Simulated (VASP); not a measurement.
Crystal: KCoF3.

```
K F Co
1.0
     4.07100    0.00000    0.00000
     0.00000    4.07100    0.00000
     0.00000    0.00000    4.07100
K F Co
1 3 1
Direct
  0.00000 0.00000 0.00000
  0.00000 0.50000 0.50000
  0.50000 0.00000 0.50000
  0.50000 0.50000 0.00000
  0.50000 0.50000 0.50000
```

Base run:

```yaml
Program: VASP 6.6.1
Functional: PBE
Potentials_or_basis: VASP PAW PBE potentials, release 64 (K_sv, F, Co)
Cutoff: 520 eV
k_mesh: 5 × 5 × 5
Occupations: fermi-dirac, width 0.05 eV
Spin: collinear spin, typed start
Starting_moments: "[0.0, 0.0, 0.0, 0.0, 3.0] μB"
Hubbard_terms: Co d U = 3.0 eV
```

Its results: pressure 1.8 GPa; site moments K -0.00; F +0.07; Co +2.77 μB.

Q: The run is repeated on the same cell with these changes: moments at the start from [0.0, 0.0, 0.0, 0.0, 3.0] to [0.0, 0.0, 0.0, 0.0, 2.41]; fixed moment from none to 2.41 μB. What comes out?

A: Pressure 0.4 GPa; site moments K -0.00; F +0.02; Co +2.33 μB.

Caveats: a cell with one magnetic atom can't hold antiferromagnetic order, which such compounds often take; the total moment is fixed, so each spin has its own Fermi level (some runs).

Of two timed runs behind this (PBE+U single point; inputs of 5 atoms), the shorter needed 19 s of wall time and the longer 20 s, on one MPI rank of Intel Xeon 6975P-C (Granite Rapids). Launch command: `mpirun -np 1 vasp_std > vasp.out`. The hosts were shared, so the times are rough.
